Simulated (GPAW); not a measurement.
# ZrC (Fm-3m) in GPAW: notebook, part 2 of 2

GPAW 26.7.0.

### Step 4. Equation of state, C09-vdW

run.py reads:

```python
from ase import Atoms
from ase.eos import EquationOfState
from ase.io import Trajectory
from ase.units import GPa
from gpaw import GPAW, PW

atoms = Atoms(['Zr', 'C'],
              cell=[[0.0, 2.365, 2.365],
                    [2.365, 0.0, 2.365],
                    [2.365, 2.365, 0.0]],
              scaled_positions=[[0.5, 0.5, 0.5],
                                [0.0, 0.0, 0.0]],
              pbc=True)

traj = Trajectory('eos.traj', 'w')
volumes, energies = [], []
for x in [0.94, 0.96, 0.98, 1.0, 1.02, 1.04, 1.06]:
    a = atoms.copy()
    a.set_cell(atoms.cell * x**(1 / 3), scale_atoms=True)
    calc = GPAW(mode=PW(800),
                xc={'name': 'C09-vdW', 'backend': 'libvdwxc'},
                kpts={'size': (8, 8, 8), 'gamma': True},
                occupations={'name': 'fermi-dirac', 'width': 0.05},
                nbands=18,
                convergence={'density': 1e-05, 'energy': 1e-05},
                maxiter=150,
                txt=f'eos-{x:.2f}.txt')
    a.calc = calc
    energies.append(a.get_potential_energy(force_consistent=True))
    volumes.append(a.get_volume())
    calc.write(f'eos-{x:.2f}.gpw')
    traj.write(a)
    print(f'{x:.2f} {volumes[-1]:10.4f} A^3 {energies[-1]:14.6f} eV', flush=True)

v0, e0, B = EquationOfState(volumes, energies, eos='birchmurnaghan').fit()
print(f'V0 = {v0:.4f} A^3, E0 = {e0:.6f} eV, B0 = {B / GPa:.2f} GPa')
```

Potentials or basis: GPAW PAW data sets (gpaw-data 1.2.1), pw.

The run is started by

```sh
> OMP_NUM_THREADS=1 python run.py
```

What it wrote:

```text
__  _  _
 | _ |_)|_||  |
 |__||  | ||/\| - 26.7.0

Input parameters:
  mode=PW(ecut=800.0),
  convergence={'density': 1e-05, 'energy': 1e-05},
  kpts=MonkhorstPack(size=(8, 8, 8), gamma=True),
  maxiter=150,
  nbands=18,
  occupations=Occupations(name='fermi-dirac', width=0.05),
  xc=XC(name='C09-vdW', backend='libvdwxc')

Diagonalizing LCAO Hamiltonian
Converting LCAO to pw mode

               Zr

       C

Atoms  # Å, Bohr magnetons
|   | symbol |        x |        y |        z |    initial magnetic moments |
|---|--------|----------|----------|----------|-----------------------------|
| 0 |     Zr | 2.316721 | 2.316721 | 2.316721 | ( 0.0000,  0.0000,  0.0000) |
| 1 |      C | 0.000000 | 0.000000 | 0.000000 | ( 0.0000,  0.0000,  0.0000) |

Unit cell  # Å
| periodic |        x |        y |        z |  lengths |    angles |
|----------|----------|----------|----------|----------|-----------|
|      yes | 0.000000 | 2.316721 | 2.316721 | 3.276338 | 60.000000 |
|      yes | 2.316721 | 0.000000 | 2.316721 | 3.276338 | 60.000000 |
|      yes | 2.316721 | 2.316721 | 0.000000 | 3.276338 | 60.000000 |

Number of symmetries: 48
Symmetry operations  # r_c * U_cc + t_c -> r_c
|    | kind |            matrix            |
|----|------|------------------------------|
|  0 |  σ   |  1, 0, 0,  1, 0,-1,  1,-1, 0 |
|  1 |  C2  |  1, 0, 0,  1,-1, 0,  1, 0,-1 |
|  2 |  E   |  1, 0, 0,  0, 1, 0,  0, 0, 1 |
|  3 |  σ   |  1, 0, 0,  0, 0, 1,  0, 1, 0 |
|  4 |  C4  |  1, 0,-1,  1, 0, 0,  1,-1, 0 |
|  5 |  S6  |  1, 0,-1,  1,-1, 0,  1, 0, 0 |
|  6 |  σ   |  1, 0,-1,  0, 1,-1,  0, 0,-1 |
|  7 |  C3  |  1, 0,-1,  0, 0,-1,  0, 1,-1 |
|  8 |  S6  |  1,-1, 0,  1, 0, 0,  1, 0,-1 |
|  9 |  C4  |  1,-1, 0,  1, 0,-1,  1, 0, 0 |
| 10 |  C3  |  1,-1, 0,  0,-1, 1,  0,-1, 0 |
| 11 |  σ   |  1,-1, 0,  0,-1, 0,  0,-1, 1 |
| 12 |  σ   |  0, 1, 0,  1, 0, 0,  0, 0, 1 |
| 13 |  C4  |  0, 1, 0,  0, 1,-1, -1, 1, 0 |
| 14 |  C3  |  0, 1, 0,  0, 0, 1,  1, 0, 0 |
| 15 |  S6  |  0, 1, 0, -1, 1, 0,  0, 1,-1 |
| 16 |  C2  |  0, 1,-1,  1, 0,-1,  0, 0,-1 |
| 17 |  σ   |  0, 1,-1,  0, 1, 0, -1, 1, 0 |
| 18 |  S4  |  0, 1,-1,  0, 0,-1,  1, 0,-1 |
| 19 |  C4  |  0, 1,-1, -1, 1, 0,  0, 1, 0 |
| 20 |  C3  |  0, 0, 1,  1, 0, 0,  0, 1, 0 |
| 21 |  σ   |  0, 0, 1,  0, 1, 0,  1, 0, 0 |
| 22 |  S6  |  0, 0, 1,  0,-1, 1, -1, 0, 1 |
| 23 |  C4  |  0, 0, 1, -1, 0, 1,  0,-1, 1 |
| 24 |  S4  |  0, 0,-1,  1, 0,-1,  0, 1,-1 |
| 25 |  C3  |  0, 0,-1,  0, 1,-1,  1, 0,-1 |
| 26 |  C2  |  0, 0,-1,  0,-1, 0, -1, 0, 0 |
| 27 |  S6  |  0, 0,-1, -1, 0, 0,  0,-1, 0 |
| 28 |  S4  |  0,-1, 1,  1,-1, 0,  0,-1, 0 |
| 29 |  C4  |  0,-1, 1,  0, 0, 1, -1, 0, 1 |
| 30 |  C2  |  0,-1, 1,  0,-1, 0,  1,-1, 0 |
| 31 |  σ   |  0,-1, 1, -1, 0, 1,  0, 0, 1 |
| 32 |  C3  |  0,-1, 0,  1,-1, 0,  0,-1, 1 |
[... 99 lines left out ...]
      filter: 1.14  # [Å]
      core: 1.14  # [Å]
    projectors
    | kind |    occ | energy [eV] | rcut [Å] |
    |------|--------|-------------|----------|
    |   2s |  2.000 |     -13.751 |    0.635 |
    |   2p |  2.000 |      -5.284 |    0.635 |
    |    s |        |      13.461 |    0.635 |
    |    p |        |      21.927 |    0.635 |
    |    d |        |       0.000 |    0.635 |

    Using partial waves for C as LCAO basis

Reference energy: -98921.199351  # eV

eigensolver:
  PPCG
  Converge bands: occupied
  niter=2

density mixing:
  MSR1-Mixer
  Pratt-step length: 0.05
  Maximum mixing coefficient: 0.75
  Old densities: 10
  SVD Regularization: 0.005
  Good broyden scale: 1.0
  Trust region scale: 1.0
  Backstep threshold: 4.0
  History deletion threshold: 6.0
  Fourier metric: weight=20.0, sigma=0.015

occupation numbers:
  Fermi-Dirac:
    width: 0.0500  # eV

poisson solver:
  ecut: 6400.0  # eV

xc functional:
  name: vdW-C09 with libvdwxc
  Mode: serial
  Semilocal: GGA_X_C09X+LDA_C_PW with 2 nearest neighbor stencil
  Corresponding non-local functional: vdW-DF
  Local blocksize: 48 x 48 x 48
  PAW datasets: PBE

convergence criteria:
- Maximum integral of absolute [dens]ity change: 1e-05 electrons / valence electron
- Maximum [total energy] change in last 3 cyles: 1e-05 eV / valence electron
- Maximum integral of absolute [eigenst]ate change: 4e-08 eV^2 / valence electron
maximum number of iterations: 150

SCF iterations
|iter     | |      energy | eigst |  dens |
|---------|-|-------------|-------|-------|
|iter:   1| |   19.958141 | -0.07 |       |
|iter:   2| |   20.524195 | -1.79 | -0.82 |
|iter:   3| |   21.698824 | -1.18 | -0.89 |
|iter:   4| |   21.690226 | -3.20 | -1.62 |
|iter:   5| |   21.683452 | -3.23 | -1.82 |
|iter:   6| |   21.683493 | -5.16 | -3.12 |
|iter:   7| |   21.683494c| -6.49 | -3.68 |
|iter:   8| |   21.683493c| -7.49c| -4.11 |
|iter:   9| |   21.683493c| -8.63c| -5.39c|

Converged in 9 steps
Energy contributions relative to reference atoms: (reference = -98921.199351)

Energy contributions:
  Kinetic:          21.380982
  Coulomb:         -22.111914
  Zero:              0.313242
  External:          0.000000
  Xc:               22.102605
  Entropy:          -0.002843
  Spinorbit:         0.000000
  ----------------------------
  Free energy:      21.682071
  Extrapolated:     21.683493

dipole moment: (-9.210814, -9.210814, -9.210814)  # |e|*Ang

Fermi level: 10.869
Eigenvalues  # (at kpt = [0.000, 0.000, 0.000])
| band index |      eig [eV] | occ [0-2] |
|------------|---------------|-----------|
|          0 |       -36.995 |     2.000 |
|          1 |       -14.737 |     2.000 |
|          2 |       -14.737 |     2.000 |
|          3 |       -14.737 |     2.000 |
|          4 |        -0.494 |     2.000 |
|          5 |        11.868 |     0.000 |
|          6 |        11.868 |     0.000 |
|          7 |        11.868 |     0.000 |
|          8 |        12.004 |     0.000 |
|          9 |        12.004 |     0.000 |
|         10 |        12.004 |     0.000 |
|         11 |        13.856 |     0.000 |
|         12 |        13.856 |     0.000 |
|        ... |               |           |
|         17 |        34.073 |     0.000 |

No gap
No difference between direct/indirect transitions
# Writing to eos-0.94.gpw (mode='')
```

stdout:

```text
0.94    24.8686 A^3      21.682071 eV
0.96    25.3977 A^3      21.666145 eV
0.98    25.9268 A^3      21.666905 eV
1.00    26.4560 A^3      21.682713 eV
1.02    26.9851 A^3      21.712110 eV
1.04    27.5142 A^3      21.753770 eV
1.06    28.0433 A^3      21.806401 eV
V0 = 25.6344 A^3, E0 = 21.664516 eV, B0 = 233.72 GPa
```

eos-0.96.txt:

```text
SCF iterations
|iter     | |      energy | eigst |  dens |
|---------|-|-------------|-------|-------|
|iter:   1| |   19.946489 | -0.08 |       |
|iter:   2| |   20.516672 | -1.78 | -0.82 |
|iter:   3| |   21.682458 | -1.19 | -0.89 |
|iter:   4| |   21.674228 | -3.15 | -1.61 |
[... 29 lines left out ...]
|          2 |       -15.100 |     2.000 |
|          3 |       -15.100 |     2.000 |
|          4 |        -0.691 |     2.000 |
|          5 |        11.594 |     0.000 |
|          6 |        11.594 |     0.000 |
|          7 |        11.594 |     0.000 |
|          8 |        11.730 |     0.000 |
|          9 |        11.730 |     0.000 |
|         10 |        11.730 |     0.000 |
|         11 |        13.526 |     0.000 |
|         12 |        13.526 |     0.000 |
|        ... |               |           |
|         17 |        33.413 |     0.000 |

No gap
No difference between direct/indirect transitions
# Writing to eos-0.96.gpw (mode='')
```

What came out:

- Equilibrium volume: 12.82 Å³/atom
- Bulk modulus: 234 GPa
- Pressure derivative of the bulk modulus: 4.0

Energy against volume, from the lowest point:
```csv
volume (Å³/atom),energy (meV/atom)
12.434,7.96
12.699,0.00
12.963,0.38
13.228,8.28
13.493,22.98
13.757,43.81
14.022,70.13
```

Caveat: the PAW data sets were made with another functional, which shifts forces and pressure a little.

### Step 5. Equation of state, PBEsol+D3

run.py reads:

```python
from ase.calculators.mixing import SumCalculator
from ase.eos import EquationOfState
from ase.io import Trajectory
from ase.spacegroup import crystal
from ase.units import GPa
from dftd3.ase import DFTD3
from gpaw import GPAW, PW, setup_paths

setup_paths.insert(0, '.')

# Zr 4b
# C 4a
atoms = crystal(['Zr', 'C'],
                basis=[[0.5, 0.0, 0.0],
                       [0.0, 0.0, 0.0]],
                spacegroup=225, setting=1,  # Fm-3m
                cellpar=[4.73, 4.73, 4.73, 90.0, 90.0, 90.0],
                primitive_cell=True)

traj = Trajectory('eos.traj', 'w')
volumes, energies = [], []
for x in [0.94, 0.96, 0.98, 1.0, 1.02, 1.04, 1.06]:
    a = atoms.copy()
    a.set_cell(atoms.cell * x**(1 / 3), scale_atoms=True)
    calc = GPAW(mode=PW(800),
                xc='PBEsol',
                kpts={'size': (8, 8, 8), 'gamma': True},
                occupations={'name': 'fermi-dirac', 'width': 0.05},
                nbands=18,
                convergence={'density': 1e-05, 'energy': 1e-05},
                maxiter=150,
                txt=f'eos-{x:.2f}.txt')
    a.calc = SumCalculator([calc, DFTD3(method='pbesol', damping='d3zero')])
    energies.append(a.get_potential_energy())
    volumes.append(a.get_volume())
    p = -a.get_stress()[:3].mean() / GPa
    calc.write(f'eos-{x:.2f}.gpw')
    traj.write(a)
    print(f'{x:.2f} {volumes[-1]:10.4f} A^3 {energies[-1]:14.6f} eV {p:9.3f} GPa', flush=True)

v0, e0, B = EquationOfState(volumes, energies, eos='birchmurnaghan').fit()
print(f'V0 = {v0:.4f} A^3, E0 = {e0:.6f} eV, B0 = {B / GPa:.2f} GPa')
```

Potentials or basis: PAW data sets generated in the run's folder for this functional, pw.

The run is started by

```sh
> gpaw-setup -f PBEsol C Zr
> OMP_NUM_THREADS=1 python run.py
```

Results (log left out):

- Equilibrium volume: 12.50 Å³/atom
- Bulk modulus: 244 GPa
- Pressure derivative of the bulk modulus: 4.1

Energy against volume, from the lowest point:
```
volume (Å³/atom)  energy (meV/atom)
          12.434               0.00
          12.699               2.05
          12.963              11.95
          13.228              28.94
          13.493              52.28
          13.757              81.33
          14.022             115.54
```

### Step 6. Summary

```tsv
task	level	potentials or basis	spin	band path	band points	spin axis theta (degrees)	spin axis phi (degrees)	soc after scf	V0 of scaled cells (Å³/atom)	B0 (GPa)
equation of state	PBEsol+D4	PAW data sets generated in the run's folder for this functional, pw	off	-	-	-	-	-	12.58	240
band structure	PBEsol	PAW data sets generated in the run's folder for this functional, pw	SOC, no magnetisation	GXWKGLUWLK,UX	60	54.7	45	second variation	-	-
equation of state	C09-vdW	GPAW PAW data sets (gpaw-data 1.2.1), pw	off	-	-	-	-	-	12.82	234
equation of state	PBEsol+D3	PAW data sets generated in the run's folder for this functional, pw	off	-	-	-	-	-	12.50	244
```

Alike in all rows: cell as given; k mesh 8 × 8 × 8; cutoff (eV) 800; smearing fermi-dirac 0.05 eV.

Caveats: spin-orbit coupling was added after a scalar SCF, so levels and gaps hold it while energy, forces, pressure and moments don't (some runs); this program's spin-orbit splittings come out too wide for heavy elements (some runs); the PAW data sets were made with another functional, which shifts forces and pressure a little (some runs).

Total energies depend on the potentials used, so only differences within one code and one set of settings carry meaning.
